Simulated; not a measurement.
CaSe (F-43m), an elastic constant from a strain scan

All numbers below come from DFT PBE, scalar-relativistic, plane waves, PAW. The runs took a 420 eV cutoff, a Γ-centred 6×6×6 mesh and Gaussian smearing (0.05 eV). No spin polarisation. Energies are free energies at this smearing, counted from the undisturbed cell; pressure is positive in compression.

Reference structure (as given, not relaxed at this level; it stands at -0.2 GPa; this zinc-blende form isn't the usual structure):

```
Ca Se
1.0
     0.00000    3.30000    3.30000
     3.30000    0.00000    3.30000
     3.30000    3.30000    0.00000
Ca Se
1 1
Direct
  0.00000 0.00000 0.00000
  0.75000 0.75000 0.75000
```

The cell is strained by ε times the Voigt pattern (0, 0, 0, 0, 0, 1) (xx, yy, zz, yz, xz, xy; engineering shear) with fractional coordinates fixed. The cell holds 2 atoms in V0 = 71.87 Å³. The stress column is τ = (1/V0) dE/dε, got from the stress tensor σ (compression positive) at each point as −det(1 + εP) σ : P(1 + εP)⁻¹, with P the pattern as a tensor.

| ε | ΔE (meV/atom) | τ (GPa) |
| --- | --- | --- |
| -0.0875 | 21.995 | -2.258 |
| -0.0750 | 16.129 | -1.928 |
| -0.0500 | 7.146 | -1.278 |
| -0.0250 | 1.783 | -0.636 |
| 0.0000 | 0.000 | 0.000 |
| 0.0250 | 1.783 | 0.636 |
| 0.0500 | 7.146 | 1.278 |
| 0.0750 | 16.129 | 1.928 |
| 0.0875 | 21.995 | 2.258 |
| 0.1000 | ? | ? |

Q: Which combination of elastic constants does this scan measure, and how large is it?

A: For small ε, τ = τ0 + Kε with K = pᵀCp, which for this pattern is C44 in the cubic axes. The parabola through τ at ε = -0.0250, 0 and 0.0250 has slope K = 25.5 GPa at zero. The energies per cell, E = NΔE, of the same two points give K = 2[E(ε₊)/ε₊ − E(ε₋)/ε₋]/[(ε₊ − ε₋)V0] = 25.4 GPa, in agreement. These are clamped-ion values.

Q: Predict the withheld row at ε = 0.1000 from the harmonic law, and compare.

A: ΔE = V0(τ0 ε + Kε²/2)/N = 28.552 meV/atom and τ = 2.55 GPa. The calculation gives 28.794 meV/atom and 2.59 GPa, a miss of 0.8 % of the harmonic energy, so the harmonic law still holds here.

Forces appear on the atoms along this scan, and letting them relax would lower the energy and soften the response.

Run times: 6 of the runs behind this (PBE single point; inputs of 2 atoms) needed 2.2 to 7.7 s of wall time each (median 5.8 s), on one thread (processor not recorded). Launch command: `dft run input.yaml --threads 1 --pin off --max-ram 1228MiB --backend cpu --events-out ev --progress --plain --runs-dir out`. The program was a development build.
